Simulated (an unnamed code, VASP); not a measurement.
## SnO2 (P4_2/mnm): VASP beside the unnamed code

Aim: how closely do two programs agree when they are given the same cell, functional and k mesh? The cell is taken from a series of runs on this material, whose earlier steps may have relaxed, scaled, displaced or heated it; both programs get it as it stands.

Main program and level: unnamed code; plane waves, with VASP 6.6.1 beside it; PBEsol.

## 1. The structure

The structure is tetragonal, space group P4_2/mnm (No. 136). The conventional cell has a = 4.768 Å, b = 4.768 Å, c = 3.212 Å, α = 90.00°, β = 90.00°, γ = 90.00°. Nearest to Sn lie 6 O at 2.07 Å. Nearest to O lie 3 Sn at 2.07 Å. Farther neighbours and most contacts between anions are not listed.

## 2. VASP: single point, PBEsol

A single point takes one fixed geometry, so differences don't come from the geometry; what else differs is listed under the comparison.

Lines of VASP's logs that name or quote its potential files are left out.

The input, INCAR:

```
SYSTEM = SnO2
PREC = Accurate
ENCUT = 520
EDIFF = 1E-06
NELM = 120
ISMEAR = -1
SIGMA = 0.01
LREAL = .FALSE.
ALGO = Normal
GGA = PS
NBANDS = 64
LORBIT = 11
LWAVE = .FALSE.
LCHARG = .FALSE.
ISIF = 2
LASPH = .TRUE.
GGA_COMPAT = .FALSE.
EFERMI = MIDGAP
KPAR = 4
```

The input, POSCAR:

```
SnO2
1.0
    0.0000000000      4.7678118200      3.2119026600
    4.7678118200      0.0000000000      3.2119026600
    4.7678118200      4.7678118200      0.0000000000
Sn O
4 8
Direct
    0.2500000000      0.2500000000      0.2500000000
    0.7500000000      0.7500000000      0.7500000000
    0.0000000000      0.0000000000      1.0000000000
    0.5000000000      0.5000000000      0.5000000000
    0.0565500000      0.4434500000      0.7500000000
    0.5565500000      0.9434500000      0.2500000000
    0.4434500000      0.0565500000      0.7500000000
    0.9434500000      0.5565500000      0.2500000000
    0.0000000000      0.0000000000      0.3065500000
    0.5000000000      0.5000000000      0.8065500000
    0.0000000000      0.0000000000      0.6934500000
    0.5000000000      0.5000000000      0.1934500000
```

The input, KPOINTS:

```
Automatic mesh
0
Gamma
2 2 2
0 0 0
```

The projector-augmented-wave data sets are Sn_d and O (PBE family, release 64).

Command:

```bash
mpirun -np 8 vasp_std
```

Numbers of over 12 decimals in the logs are rounded to 6 here.

What it wrote:

```text
[banner, memory and clock lines left out]
running    8 mpi-ranks, on    1 nodes
 distrk:  each k-point on    2 cores,    4 groups
 distr:  one band on    1 cores,    2 groups

 POSCAR found type information on POSCAR SnO
 POSCAR found :  2 types and      12 ions
|                                                                             |
|           W    W    AA    RRRRR   N    N  II  N    N   GGGG   !!!           |
|           W    W   A  A   R    R  NN   N  II  NN   N  G    G  !!!           |
|           W    W  A    A  R    R  N N  N  II  N N  N  G       !!!           |
|           W WW W  AAAAAA  RRRRR   N  N N  II  N  N N  G  GGG   !            |
|           WW  WW  A    A  R   R   N   NN  II  N   NN  G    G                |
|           W    W  A    A  R    R  N    N  II  N    N   GGGG   !!!           |
|                                                                             |
|     For optimal performance we recommend to set                             |
|       NCORE = 2 up to number-of-cores-per-socket                            |
|     NCORE specifies how many cores store one orbital (NPAR=cpu/NCORE).      |
|     This setting can greatly improve the performance of VASP for DFT.       |
|     The default, NCORE=1 might be grossly inefficient on modern             |
|     multi-core architectures or massively parallel machines. Do your        |
|     Unfortunately you need to use the default for GW and RPA                |
|     calculations (for HF NCORE is supported but not extensively tested      |
|     yet).                                                                   |
|                                                                             |

|                                                                             |
|               ----> ADVICE to this user running VASP <----                  |
|                                                                             |
|     You enforced a specific xc type in the INCAR file but a different       |
|     [... a line on the potential file left out ...]
|     I HOPE YOU KNOW WHAT YOU ARE DOING!                                     |
|                                                                             |

 LDA part: xc-table for (Slater+PW92), standard interpolation
 POSCAR, INCAR and KPOINTS ok, starting setup
 FFT: planning ... GRIDC
 FFT: planning ... GRID_SOFT
 FFT: planning ... GRID
 WAVECAR not read
 entering main loop
       N       E                     dE             d eps       ncg     rms          rms(c)
DAV:   1     0.159039435894E+04    0.15904E+04   -0.48575E+04   576   0.257E+03
DAV:   2     0.257094298570E+03   -0.13333E+04   -0.12684E+04   536   0.772E+02
DAV:   3    -0.624747983233E+02   -0.31957E+03   -0.31234E+03   560   0.278E+02
DAV:   4    -0.893779327269E+02   -0.26903E+02   -0.26560E+02   640   0.882E+01
DAV:   5    -0.901918162798E+02   -0.81388E+00   -0.81169E+00   624   0.160E+01    0.209E+01
DAV:   6    -0.791166628724E+02    0.11075E+02   -0.37107E+01   752   0.641E+01    0.816E+00
DAV:   7    -0.793049467638E+02   -0.18828E+00   -0.42481E+00   584   0.802E+00    0.455E+00
DAV:   8    -0.792254500859E+02    0.79497E-01   -0.57135E-01   704   0.508E+00    0.108E+00
DAV:   9    -0.791936287463E+02    0.31821E-01   -0.14812E-01   744   0.396E+00    0.187E-01
DAV:  10    -0.791946306369E+02   -0.10019E-02   -0.11087E-02   688   0.710E-01    0.732E-02
DAV:  11    -0.791947619774E+02   -0.13134E-03   -0.63307E-04   728   0.187E-01    0.291E-02
DAV:  12    -0.791947683763E+02   -0.63989E-05   -0.48636E-05   672   0.405E-02    0.222E-02
DAV:  13    -0.791947620869E+02    0.62894E-05   -0.22767E-05   664   0.483E-02    0.306E-03
DAV:  14    -0.791947622304E+02   -0.14345E-06   -0.25263E-06   448   0.716E-03
   1 F= -.79194762E+02 E0= -.79194762E+02  d E =-.186043E-20
```

Hardware: 8 MPI ranks of AMD EPYC 9R45 (Zen 5), shared host.

Parts of OUTCAR (step 2):

```text
ion  position               nearest neighbor table
   1  0.250  0.250  0.250-   6 2.07   8 2.07   9 2.07  10 2.07  11 2.07  12 2.07   2 3.21   2 3.21
                             3 3.73   4 3.73   3 3.73   3 3.73   4 3.73   4 3.73   4 3.73   3 3.73
   2  0.750  0.750  0.750-   5 2.07   7 2.07   9 2.07  10 2.07  11 2.07  12 2.07   1 3.21   1 3.21
                             3 3.73   4 3.73   4 3.73   4 3.73   3 3.73   3 3.73   3 3.73   4 3.73
   3  0.000  0.000  0.000-   9 2.07  11 2.07   7 2.07   8 2.07   5 2.07   6 2.07   4 3.21   4 3.21
                             1 3.73   2 3.73   2 3.73   1 3.73   2 3.73   1 3.73   1 3.73   2 3.73
   4  0.500  0.500  0.500-  10 2.07  12 2.07   7 2.07   8 2.07   5 2.07   6 2.07   3 3.21   3 3.21
                             1 3.73   2 3.73   1 3.73   2 3.73   1 3.73   2 3.73   2 3.73   1 3.73
   5  0.057  0.443  0.750-   2 2.07   3 2.07   4 2.07
   6  0.557  0.943  0.250-   1 2.07   3 2.07   4 2.07
   7  0.443  0.057  0.750-   2 2.07   3 2.07   4 2.07
   8  0.943  0.557  0.250-   1 2.07   3 2.07   4 2.07
   9  0.000  0.000  0.307-   3 2.07   2 2.07   1 2.07
  10  0.500  0.500  0.807-   4 2.07   2 2.07   1 2.07
  11  0.000  0.000  0.693-   3 2.07   2 2.07   1 2.07
  12  0.500  0.500  0.193-   4 2.07   2 2.07   1 2.07

  LATTYP: Found a body centered tetragonal cell.
 ALAT       =     6.7427041387
 C/A-ratio  =     0.9527046105

 Subroutine GETGRP returns: Found 16 space group operations
 (whereof  8 operations were pure point group operations)

The static configuration has the point symmetry D_2h.
 The point group associated with its full space group is D_4h.

 Found      4 irreducible k-points:

   k-points           NKPTS =      4   k-points in BZ     NKDIM =      4   number of bands    NBANDS=     64

   dimension x,y,z NGX =    48 NGY =   48 NGZ =   50
   dimension x,y,z NGXF=    96 NGYF=   96 NGZF=  100

   ENCUT  =  520.0 eV  38.22 Ry    6.18 a.u.  10.69 10.69 12.54*2*pi/ulx,y,z

   NELECT =     104.0000    total number of electrons

 k-points in reciprocal lattice and weights: Automatic mesh
   0.00000000  0.00000000  0.00000000       0.125
   0.50000000  0.00000000  0.00000000       0.500
   0.50000000  0.50000000  0.00000000       0.125
   0.50000000  0.00000000  0.50000000       0.250

 average (electrostatic) potential at core
       1 -99.4284       2 -99.4284       3 -99.4284       4 -99.4284       5 -68.0346
       6 -68.0346       7 -68.0346       8 -68.0346       9 -68.0346      10 -68.0346
      11 -68.0346      12 -68.0346

 E-fermi :   6.2557

 k-point     1 :       0.0000    0.0000    0.0000
  band No.  band energies     occupation
    ...
     48       4.9774      2.00000
     49       4.9774      2.00000
     50       5.0216      2.00000
     51       5.0216      2.00000
     52       5.8001      2.00000
     53       6.7113      0.00000
     54      10.3560      0.00000
     55      10.3560      0.00000
     56      11.6276      0.00000
     57      11.8235      0.00000
    ...

 k-point     2 :       0.5000    0.0000    0.0000
  band No.  band energies     occupation
    ...
     48       4.7230      2.00000
     49       4.9528      2.00000
     50       4.9528      2.00000
     51       5.2867      2.00000
     52       5.2867      2.00000
     53      10.0686      0.00000
     54      10.0686      0.00000
     55      11.6772      0.00000
     56      11.6772      0.00000
     57      14.2062      0.00000
    ...

 k-point     3 :       0.5000    0.5000    0.0000
  band No.  band energies     occupation
    ...
     48       4.4497      2.00000
     49       4.5489      2.00000
     50       4.5489      2.00000
     51       4.9069      2.00000
     52       4.9069      2.00000
     53      10.3206      0.00000
     54      10.3206      0.00000
     55      11.6737      0.00000
     56      11.6737      0.00000
     57      13.0155      0.00000
    ...

  Total        0.4423583      0.4423583      0.3430979      0.0000000      0.0000000      0.0000000
  in kB        4.8534899      4.8534899      3.7644203      0.0000000      0.0000000      0.0000000
  external PRESSURE =       4.4904667 kB  Pullay stress =       0.0000000 kB

  energy-cutoff  :      520.00
  volume of cell :      146.03
      direct lattice vectors                 reciprocal lattice vectors
     0.000000000  4.767811820  3.211902660    -0.104869911  0.104869911  0.155670969
     4.767811820  0.000000000  3.211902660     0.104869911 -0.104869911  0.155670969
     4.767811820  4.767811820  0.000000000     0.104869911  0.104869911 -0.155670969

 POSITION                                       TOTAL-FORCE (eV/Angst)
 -----------------------------------------------------------------------------------
      2.38391      2.38391      1.60595        -0.000000      0.000000     -0.000000
      7.15172      7.15172      4.81785        -0.000000      0.000000     -0.000000
      0.00000      0.00000      0.00000        -0.000000      0.000000     -0.000000
      4.76781      4.76781      3.21190        -0.000000     -0.000000     -0.000000
      5.69015      3.84548      1.60595         0.002490     -0.002490     -0.000000
      5.69015      3.84548      4.81785         0.002490     -0.002490     -0.000000
      3.84548      5.69015      1.60595        -0.002490      0.002490     -0.000000
      3.84548      5.69015      4.81785        -0.002490      0.002490     -0.000000
      1.46157      1.46157      0.00000        -0.002490     -0.002490     -0.000000
      6.22938      6.22938      3.21190        -0.002490     -0.002490      0.000000
      3.30624      3.30624      0.00000         0.002490      0.002490     -0.000000
      3.30624      3.30624      3.21190         0.002490      0.002490      0.000000
 -----------------------------------------------------------------------------------
    total drift:                               -0.000000     -0.000000      0.000000

  FREE ENERGIE OF THE ION-ELECTRON SYSTEM (eV)
  ---------------------------------------------------
  free  energy   TOTEN  =       -79.1947622304 eV

  energy  without entropy=      -79.1947622304  energy(sigma->0) =      -79.19476223

 total charge
# of ion       s       p       d       tot
------------------------------------------
    1        0.879   1.086  10.370  12.335
    2        0.879   1.086  10.370  12.335
    3        0.879   1.086  10.370  12.335
    4        0.879   1.086  10.370  12.335
    5        1.553   3.487   0.000   5.040
    6        1.553   3.487   0.000   5.040
    7        1.553   3.487   0.000   5.040
    8        1.553   3.487   0.000   5.040
    9        1.553   3.487   0.000   5.040
   10        1.553   3.487   0.000   5.040
   11        1.553   3.487   0.000   5.040
   12        1.553   3.487   0.000   5.040
--------------------------------------------------
tot         15.944  32.239  41.482  89.664

[... 1 further part left out ...]
```

The run ends at a pressure of 0.45 GPa, with forces up to 0.0035 eV/Å.

[end of part 1 of 2]

[Lines on the potential files, build, host, timing and source positions are cut from VASP's logs without a mark.]

[Logs are printed without paths, hosts, clocks, repeated set-up lines and the standing remarks that a program may print on its own settings, such as how far it seeks lower states.]

[Hosts, paths, dates, database ids (printed as entryN), source tags and the programs' standing remarks are cut or masked in the printed files.]

[VASP runs that did not converge can be left out without a line of their own.]
